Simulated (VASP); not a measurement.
# TiSi (Pnma) in VASP: single point with PBE+D3(BJ)

Aim: the single point of TiSi with PBE+D3(BJ).

Everything below comes from runs of VASP 6.6.1. Logs are shortened: lines on timing, memory, paths and dates and some standing lists are left out, and cuts for length are marked.

### 1 The cell of the first run

It takes space group Pnma (No. 62, orthorhombic). Conventional cell: a = 6.419 Å, b = 3.606 Å, c = 4.945 Å, α = 90.00°, β = 90.00°, γ = 90.00°. Ti (site symmetry m) is surrounded by 7 Si at 2.53 to 2.73 Å. Around Si (site symmetry m) lie 2 Si at 2.38 Å and 7 Ti at 2.53 to 2.73 Å.

The cell comes from a database or a generator and needn't be the stable form of this composition.

### 2 Single point, PBE+D3(BJ) (relaxed again under DFT PBE+D3(BJ), scalar-relativistic, plane waves, PAW)

Input file INCAR:

```
  PREC = Accurate
  ENCUT = 520
  EDIFF = 1E-7
  ISMEAR = 0
  SIGMA = 0.1
  LREAL = F
  LASPH = T
  NELM = 100
  ALGO = Fast
  ISIF = 2
  LWAVE = F
  LCHARG = F
  GGA = PE
  IVDW = 12
  NBANDS = 42
```

Input file KPOINTS:

```
Automatic mesh
0
Gamma
  6 10 8
```

Input file POSCAR:

```
TiSi
1.0
    6.4187519997      0.0000000000      0.0000000000
    0.0000000000      3.6055331403      0.0000000000
    0.0000000000      0.0000000000      4.9447979877
Ti Si
4 4
Direct
    0.6755469283      0.2500000000      0.3711685869
    0.3244530717      0.7500000000      0.6288314131
    0.8244530717      0.7500000000      0.8711685869
    0.1755469283      0.2500000000      0.1288314131
    0.5442861170      0.2500000000      0.8540986941
    0.4557138830      0.7500000000      0.1459013059
    0.9557138830      0.7500000000      0.3540986941
    0.0442861170      0.2500000000      0.6459013059
```

Potentials or basis: VASP PAW PBE potentials, release 64 (Ti_sv, Si).

Command:

```sh
> cat potpaw_PBE.64/Ti_sv/POTCAR potpaw_PBE.64/Si/POTCAR > POTCAR
> mpirun -np 1 vasp_std > vasp.out
```

OUTCAR:

```text
PREC = Accurate
   ENCUT = 520
   EDIFF = 1E-7
   ISMEAR = 0
   LREAL = F
   LASPH = T
   NELM = 100
   ISIF = 2
   GGA = PE
   IVDW = 12
 IVDW          = 12

 ion  position               nearest neighbor table
   1  0.676  0.250  0.371-   5 2.53   6 2.55   6 2.55   7 2.55   7 2.55   5 2.69   8 2.73
   2  0.324  0.750  0.629-   6 2.53   5 2.55   5 2.55   8 2.55   8 2.55   6 2.69   7 2.73
   3  0.824  0.750  0.871-   7 2.53   8 2.55   8 2.55   5 2.55   5 2.55   7 2.69   6 2.73
   4  0.176  0.250  0.129-   8 2.53   7 2.55   7 2.55   6 2.55   6 2.55   8 2.69   5 2.73
   5  0.544  0.250  0.854-   6 2.38   6 2.38   1 2.53   2 2.55   2 2.55   3 2.55   3 2.55   1 2.69
                             4 2.73
   6  0.456  0.750  0.146-   5 2.38   5 2.38   2 2.53   1 2.55   1 2.55   4 2.55   4 2.55   2 2.69
                             3 2.73
   7  0.956  0.750  0.354-   8 2.38   8 2.38   3 2.53   4 2.55   4 2.55   1 2.55   1 2.55   3 2.69
                             2 2.73
   8  0.044  0.250  0.646-   7 2.38   7 2.38   4 2.53   3 2.55   3 2.55   2 2.55   2 2.55   4 2.69
                             1 2.73

  LATTYP: Found a simple orthorhombic cell.
 ALAT       =     3.6055331403
 B/A-ratio  =     1.3714471051
 C/A-ratio  =     1.7802504512

  Lattice vectors:

 A1 = (   0.0000000000,   3.6055331403,   0.0000000000)
 A2 = (   0.0000000000,   0.0000000000,   4.9447979877)
 A3 = (   6.4187519997,   0.0000000000,   0.0000000000)

Analysis of symmetry for initial positions (statically):
=====================================================================
 Subroutine PRICEL returns:
 Original cell was already a primitive cell.

 Routine SETGRP: Setting up the symmetry group for a
 simple orthorhombic supercell.

 Subroutine GETGRP returns: Found  8 space group operations
 (whereof  2 operations were pure point group operations)
 out of a pool of  8 trial point group operations.

The static configuration has the point symmetry S_2 .
 The point group associated with its full space group is D_2h.

Analysis of symmetry for dynamics (positions and initial velocities):
=====================================================================
 Subroutine PRICEL returns:
 Original cell was already a primitive cell.

 Routine SETGRP: Setting up the symmetry group for a
 simple orthorhombic supercell.

 Subroutine GETGRP returns: Found  8 space group operations
 (whereof  2 operations were pure point group operations)
 out of a pool of  8 trial point group operations.

The dynamic configuration has the point symmetry S_2 .
 The point group associated with its full space group is D_2h.

 Subroutine INISYM returns: Found  8 space group operations
 (whereof  2 operations are pure point group operations),
 and found     1 'primitive' translations

----------------------------------------------------------------------------------------

                                     Primitive cell

  volume of cell :     114.4376

  direct lattice vectors                    reciprocal lattice vectors
     6.418752000  0.000000000  0.000000000     0.155793525  0.000000000  0.000000000
     0.000000000  3.605533140  0.000000000     0.000000000  0.277351493  0.000000000
     0.000000000  0.000000000  4.944797988     0.000000000  0.000000000  0.202232731

  length of vectors
     6.418752000  3.605533140  4.944797988     0.155793525  0.277351493  0.202232731

  position of ions in fractional coordinates (direct lattice)
     0.675546928  0.250000000  0.371168587
     0.324453072  0.750000000  0.628831413
     0.824453072  0.750000000  0.871168587
     0.175546928  0.250000000  0.128831413
     0.544286117  0.250000000  0.854098694
     0.455713883  0.750000000  0.145901306
     0.955713883  0.750000000  0.354098694
     0.044286117  0.250000000  0.645901306

  ion indices of the primitive-cell ions
   primitive index   ion index
                 1           1
                 2           2
                 3           3
                 4           4
                 5           5
                 6           6
                 7           7
                 8           8

----------------------------------------------------------------------------------------

 KPOINTS: Automatic mesh

Automatic generation of k-mesh.
 Grid dimensions read from file:
 generate k-points for:    6   10    8

 Generating k-lattice:

  Cartesian coordinates                     Fractional coordinates (reciprocal lattice)
     0.025965587  0.000000000  0.000000000     0.166666667  0.000000000  0.000000000
     0.000000000  0.027735149  0.000000000     0.000000000  0.100000000  0.000000000
     0.000000000  0.000000000  0.025279091     0.000000000  0.000000000  0.125000000

  Length of vectors
     0.025965587  0.027735149  0.025279091

  Shift w.r.t. Gamma in fractional coordinates (k-lattice)
     0.000000000  0.000000000  0.000000000

 Subroutine IBZKPT returns following result:
 ===========================================

 Found    120 irreducible k-points:

 Following reciprocal coordinates:
            Coordinates               Weight
  0.000000  0.000000  0.000000      1.000000
  0.166667  0.000000  0.000000      2.000000
  0.333333  0.000000  0.000000      2.000000
  0.500000  0.000000  0.000000      1.000000
  0.000000  0.100000  0.000000      2.000000
  0.166667  0.100000  0.000000      4.000000
[... 16 lines left out ...]
  0.333333  0.500000  0.000000      2.000000
  0.500000  0.500000  0.000000      1.000000
 [... further k-points ...]
   k-points           NKPTS =    120   k-points in BZ     NKDIM =    120   number of bands    NBANDS=     42
   number of dos      NEDOS =    301   number of ions     NIONS =      8
   total plane-waves  NPLWV =  53760
   dimension x,y,z NGX =    48 NGY =   28 NGZ =   40
   dimension x,y,z NGXF=    96 NGYF=   56 NGZF=   80
   ions per type =               4   4
   NGX,Y,Z   is equivalent  to a cutoff of  12.43, 12.91, 13.45 a.u.
   NGXF,Y,Z  is equivalent  to a cutoff of  24.86, 25.82, 26.90 a.u.
 SYSTEM =  unknown system
   PREC   = accura    normal or accurate (medium, high low for compatibility)
   ISTART =      0    job   : 0-new  1-cont  2-samecut
   ICHARG =      2    charge: 1-file 2-atom 10-const
   ISPIN  =      1    spin polarized calculation?
   LNONCOLLINEAR =      F non collinear calculations
   LSORBIT =      F    spin-orbit coupling
   LASPH  =      T    aspherical Exc in radial PAW
   ENCUT  =  520.0 eV  38.22 Ry    6.18 a.u.  11.93  6.70  9.19*2*pi/ulx,y,z
   NELM   =    100;   NELMIN=  2; NELMDL= -5     # of ELM steps
   EDIFF  = 0.1E-06   stopping-criterion for ELM
   LREAL  =      F    real-space projection
   EDIFFG = 0.1E-05   stopping-criterion for IOM
   NSW    =      0    number of steps for IOM
   IBRION =     -1    ionic relax: 0-MD 1-quasi-New 2-CG
   NFREE  =      0    steps in history (QN), initial steepest desc. (CG)
   ISIF   =      2    stress and relaxation
   ISYM   =      2    0-nonsym 1-usesym 2-fastsym
   POTIM  = 0.5000    time-step for ionic-motion
   TEBEG  =    0.0;   TEEND  =   0.0 temperature during run
   PSTRESS=    0.0 pullay stress
   NELECT =      64.0000    total number of electrons
   NUPDOWN=      -1.0000    fix difference up-down
   EMIN   =  10.00;   EMAX   =-10.00  energy-range for DOS
   EFERMI =   0.00;   METHOD = LEGACY
   ISMEAR =     0;   SIGMA  =   0.10  broadening in eV -4-tet -1-fermi 0-gaus
   EFERMI_NEDOS =   21; number of points for ismear=-14 and -15
   IALGO  =     68    algorithm
   IMIX   =      4    mixing-type and parameters
     AMIX     =   0.40;   BMIX     =  1.00
     AMIX_MAG =   1.60;   BMIX_MAG =  1.00
  volume/ion in A,a.u.               =      14.30        96.53
  Fermi-wavevector in a.u.,A,eV,Ry     =   1.348793  2.548849 24.752294  1.819242
  Thomas-Fermi vector in A             =   2.476433
   LORBIT       =      0    0 simple, 1 ext, 2 COOP (PROOUT), +10 PAW based schemes
   GGA     = PE    functional components
   LHFCALC =     F    Hartree Fock is set to
   AEXX    =    0.0000 exact exchange contribution
   IVDW    =    12    specifies the selected vdW correction
   LEPSILON=     F    determine dielectric tensor
   LRPA    =     F    only Hartree local field effects (RPA)
 non-spin polarized calculation
 RMM-DIIS sequential band-by-band and
 Gauss-broadening in eV      SIGMA  =   0.10
  energy-cutoff  :      520.00
  volume of cell :      114.44
 maximum number of plane-waves:      3120
 NGX is ok and might be reduce to    48
   NGX = 23   NGY = 13   NGZ = 19

 number of electron      64.0000009 magnetization

 Free energy of the ion-electron system (eV)
  ---------------------------------------------------
  ext. energy  EPLUGINS =         0.00000000
  ---------------------------------------------------
  free energy    TOTEN  =       -59.11211066 eV

  energy without entropy =      -59.10259237  energy(sigma->0) =      -59.10735151

 E-fermi :  10.1394     XC(G=0): -11.7920

 val. band max:       10.1296804260   @ k =   0.0000   0.1000   0.5000
 cond. band min:      10.1507011459   @ k =   0.1667   0.2000   0.3750
 fundamental gap:      0.0210207199
 Fermi energy:        10.1393645002

 k-point     1 :       0.0000    0.0000    0.0000
  band No.  band energies     occupation
      1     -46.5535      2.00000
      2     -46.5315      2.00000
      3     -46.5207      2.00000
      4     -46.5107      2.00000
      5     -22.9432      2.00000
      6     -22.9413      2.00000
[... 34 lines left out ...]
     41      12.9358      0.00000
     42      13.6157      0.00000

 k-point     2 :       0.1667    0.0000    0.0000
  band No.  band energies     occupation
      1     -46.5524      2.00000
      2     -46.5341      2.00000
      3     -46.5189      2.00000
      4     -46.5110      2.00000
      5     -22.9428      2.00000
      6     -22.9417      2.00000
[... 979 lines left out ...]
     41      13.3829      0.00000
     42      13.7008      0.00000

 k-point    24 :       0.5000    0.5000    0.0000
  band No.  band energies     occupation
      1     -46.5262      2.00000
      2     -46.5262      2.00000
      3     -46.5262      2.00000
      4     -46.5262      2.00000
      5     -22.9014      2.00000
      6     -22.9014      2.00000
[... 34 lines left out ...]
     41      13.3792      0.00000
     42      13.4695      0.00000

 [... further k-points ...]

------------------------ aborting loop because EDIFF is reached ----------------------------------------

 Edisp (eV)   -4.59599

 E8    (eV) :    -2.0538

  FORCE on cell =-STRESS in cart. coord.  units (eV):
  Direction    XX          YY          ZZ          XY          YZ          ZX
  --------------------------------------------------------------------------------------
  -------------------------------------------------------------------------------------
  Total       0.02871    -0.00970     0.00986     0.00000     0.00000     0.00000
  in kB       0.40189    -0.13575     0.13800     0.00000     0.00000     0.00000
  external pressure =        0.13 kB  Pullay stress =        0.00 kB

 VOLUME and BASIS-vectors are now :
 -----------------------------------------------------------------------------
  energy-cutoff  :      520.00
  volume of cell :      114.44
      direct lattice vectors                 reciprocal lattice vectors
     6.418752000  0.000000000  0.000000000     0.155793525  0.000000000  0.000000000
     0.000000000  3.605533140  0.000000000     0.000000000  0.277351493  0.000000000
     0.000000000  0.000000000  4.944797988     0.000000000  0.000000000  0.202232731

 POSITION                                       TOTAL-FORCE (eV/Angst)
 -----------------------------------------------------------------------------------
      4.33617      0.90138      1.83535         0.000680      0.000000     -0.000866
      2.08258      2.70415      3.10944        -0.000680     -0.000000      0.000866
      5.29196      2.70415      4.30775        -0.000680     -0.000000     -0.000866
      1.12679      0.90138      0.63705         0.000680      0.000000      0.000866
      3.49364      0.90138      4.22335        -0.004096      0.000000      0.009515
      2.92511      2.70415      0.72145         0.004096     -0.000000     -0.009515
      6.13449      2.70415      1.75095         0.004096      0.000000      0.009515
      0.28426      0.90138      3.19385        -0.004096      0.000000     -0.009515
 -----------------------------------------------------------------------------------
    total drift:                                0.000000      0.000000      0.000000

  FREE ENERGIE OF THE ION-ELECTRON SYSTEM (eV)
  ---------------------------------------------------
  free  energy   TOTEN  =       -63.7081016697 eV

  energy  without entropy=      -63.6985833805  energy(sigma->0) =      -63.70334253
```

It took 18 min on 1 thread of Intel Xeon 6975P-C (Granite Rapids), shared host; peak memory 0.53 GiB.

What came out:

- Free energy: -63.7081 eV
- Pressure: 0.0 GPa
- Largest force: 0.010 eV/Å
- Band gap on the k mesh: none (metal or under the smearing width)
- Dispersion energy per atom: -0.574 eV

Forces in eV/Å, atoms in the order of the input:
```
Ti   0.001  0.000 -0.001
Ti  -0.001  0.000  0.001
Ti  -0.001  0.000 -0.001
Ti   0.001  0.000  0.001
Si  -0.004  0.000  0.010
Si   0.004  0.000 -0.010
Si   0.004  0.000  0.010
Si  -0.004  0.000 -0.010
```

Levels at points of the mesh, in eV from the Fermi level:
```tsv
k point	band 29	band 30	band 31	band 32	band 33	band 34	band 35	band 36
(0.00, 0.00, 0.00)	-0.72	-0.50	-0.35	-0.18	0.33	0.60	0.66	0.69
(0.50, 0.00, 0.00)	-0.77	-0.77	-0.47	-0.47	0.41	0.41	0.64	0.64
(0.00, 0.50, 0.00)	-1.65	-1.65	-1.64	-1.64	1.51	1.51	1.86	1.86
(0.50, 0.50, 0.00)	-1.72	-1.72	-1.72	-1.72	1.76	1.76	1.76	1.76
(0.00, 0.00, 0.50)	-0.89	-0.89	-0.26	-0.26	0.45	0.45	0.78	0.78
(0.50, 0.00, 0.50)	-0.94	-0.94	-0.69	-0.69	0.43	0.43	0.75	0.75
(0.00, 0.50, 0.50)	-0.52	-0.52	-0.44	-0.44	-0.03	-0.03	0.77	0.77
(0.50, 0.50, 0.50)	-1.37	-1.37	-1.37	-1.37	1.33	1.33	1.33	1.33
```

Caveat: pairwise dispersion overbinds metals, which lowers pressure and volume.
